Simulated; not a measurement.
Write the native input for the program that does the following.

| Quantity | Value |
| --- | --- |
| Task | relaxation of cell and atoms |
| Functional | revPBE |
| Dispersion | D3(BJ) |
| Potentials or basis | built-in PAW |
| Cutoff | 420 eV (not typed: the program's choice for these potentials) |
| k mesh | 3 × 7 × 6 |
| Occupations | fermi-dirac, width 0.05 eV |
| Spin | no spin polarisation |

Crystal: SnS.

```xyz
8
Lattice="11.2000 0.0000 0.0000 0.0000 3.9870 0.0000 0.0000 0.0000 4.3340" Properties=species:S:1:pos:R:3 pbc="T T T"
Sn    9.8627    2.9903    3.8148
Sn    6.9373    0.9968    1.6478
Sn    4.2627    2.9903    2.6862
Sn    1.3373    0.9968    0.5192
S     1.6710    2.9903    2.2567
S     3.9290    0.9968    0.0897
S     7.2710    2.9903    4.2443
S     9.5290    0.9968    2.0773
```

The input as run:

input.yaml

```yaml
crystal:
  lattice:
    - [11.2, 0.0, 0.0]
    - [0.0, 3.987, 0.0]
    - [0.0, 0.0, 4.334]
  atoms:
    - { symbol: Sn, position: [0.8806, 0.75, 0.8802] }
    - { symbol: Sn, position: [0.6194, 0.25, 0.3802] }
    - { symbol: Sn, position: [0.3806, 0.75, 0.6198] }
    - { symbol: Sn, position: [0.1194, 0.25, 0.1198] }
    - { symbol: S, position: [0.1492, 0.75, 0.5207] }
    - { symbol: S, position: [0.3508, 0.25, 0.0207] }
    - { symbol: S, position: [0.6492, 0.75, 0.9793] }
    - { symbol: S, position: [0.8508, 0.25, 0.4793] }
hamiltonian:
  xc: revpbe
  pseudopotentials: { kind: paw }
  dispersion: d3bj
kpoints:
  mp_grid: { grid: [3, 7, 6] }
scf:
  occupations: { method: fermi_dirac, width: 0.05 }
output:
  forces: true
  stress: true
  write_density: true
  write_potential: true
  elf: true
  volumetric_format: npy
relax:
  f_tol: 0.01
  max_steps: 40
  cell: { stress_tol: 0.05 }
```

Potentials or basis: built-in PAW.

Launch:

```sh
$ dft run input.yaml --threads 4 --pin off --max-ram 11264MiB --backend cpu --events-out ev --progress --plain --runs-dir out
```

Results of the run:

```
Relaxed volume                         : 23.17 Å³/atom
Relaxed cell                           : a = 11.077 Å, b = 3.987 Å, c = 4.197 Å, α = 90.00°, β = 90.00°, γ = 90.00°
Space group after relaxing (to 0.05 Å) : Pnma (No. 62)
Energy gained by relaxing              : 6.4 meV/atom
Ionic steps                            : 6
Pressure after relaxing                : 0.0 GPa
Band gap on the k mesh                 : 0.71 eV, indirect (least direct gap 0.78 eV)
```

Caveat: odd divisions of the mesh miss points on the zone boundary, where band edges often lie, so the gap on the mesh can be too wide; the plane-wave basis is chosen anew once the cell has moved, so the energies of steps on either side of that aren't comparable; spin-orbit coupling is left out, which moves the levels of the heavy elements; the PAW data sets come from PBE, with cores solved anew for the run's functional, which leaves a small shift of forces and pressure.

Run time: 67 s on 4 threads of Intel(R) Xeon(R) Processor @ 2.70GHz, with other jobs on the host, peak memory 0.73 GiB.
